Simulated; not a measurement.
## How CaCl2 stores the work of compression

Theory: DFT PBEsol, scalar-relativistic, plane waves, PAW. (420 eV cutoff, 6×6×6 k-mesh, Gaussian smearing of 0.02 eV, no spin polarisation)

Reference structure (relaxed):

```yaml
crystal:
  lattice:
    - [0.00000, 3.31211, 3.31211]
    - [3.31211, 0.00000, 3.31211]
    - [3.31211, 3.31211, 0.00000]
  atoms:
    - { symbol: Ca, position: [0.00000, 0.00000, 0.00000] }
    - { symbol: Cl, position: [0.25000, 0.25000, 0.25000] }
    - { symbol: Cl, position: [0.75000, 0.75000, 0.75000] }
```

Cell and atoms were relaxed at each target pressure within the start's symmetry (Fm-3m), at zero temperature; other phases can be more stable under pressure. H = E + PV with P the target; E is the free energy at the smearing used, whose derivative the pressure is, per atom and counted from zero pressure. The mesh named is that at zero pressure; some other pressures ran on another.

```
P (GPa) V (Å³/atom) E − E0 (meV) H − H0 (meV)
      0       24.223           0.0           0.0
      3       22.833          12.4         439.9
      8       21.156          68.1        1124.5
     15       19.555         180.9        2011.6
     30       17.379         477.4        3731.6
     60       14.946        1137.1        6734.1
```

Q: Thermodynamics gives dH/dP = V along a relaxed path. Integrate V over P by the trapezoid rule and compare with the computed enthalpies.

A: With 1 eV/Å³ = 160.22 GPa, each step adds the mean volume times ΔP / 160.22:
```tsv
P (GPa)	∫V dP (meV)	H − H0 (meV)	difference (meV)
3	440.5	439.9	0.6
8	1126.9	1124.5	2.5
15	2016.3	2011.6	4.6
30	3745.2	3731.6	13.6
60	6771.6	6734.1	37.5
```

V(P) curves upward, so the trapezoid rule runs high; integrating a smooth curve through the same points puts that excess at about 36.9 meV at 60 GPa, against the 37.5 meV found.

Q: At 60 GPa, how much of the enthalpy change is stored energy and how much is the PV term?

A: E rises by 1137 meV/atom and PV is 60 × 14.946 / 160.22 = 5597 meV/atom, so PV makes 83 % of ΔH. So between rival structures at high pressure a small difference in volume can outweigh the difference in energy: 1 % of this volume is worth 56.0 meV/atom at this pressure.

Q: What bulk modulus do the lowest pressures give?

A: From the pressures that the runs reached, -2.97 GPa (26.317 Å³) and 2.97 GPa (22.833 Å³), B = −ΔP/Δln V = 5.94 / 0.1420 = 42 GPa, a mean over that range.

Q: The gap is 4.768 eV at -2.97 GPa and 4.622 eV at 2.97 GPa. What pressure coefficient and volume deformation potential follow?

A: dE_g/dP = -24.6 meV/GPa, and a_V = dE_g/d ln V = −B dE_g/dP = 1.03 eV. A gap that closes or barely moves under pressure is usual where the conduction edge lies away from the zone centre, has d character, or where the bands broaden faster than they shift. If the edges move to other points of the zone within the range, this is a mean of two slopes. Gaps are Kohn–Sham gaps over the whole zone.

This fluorite-type form isn't the usual stable structure of the compound.

Time and hardware: 14 of the runs behind this (inputs of 3 atoms) took 2 to 6 s of wall time each (median 3.3 s), on one thread (processor not recorded). Of these: PBEsol cell relaxation, 3.5 s. The program was a development build.
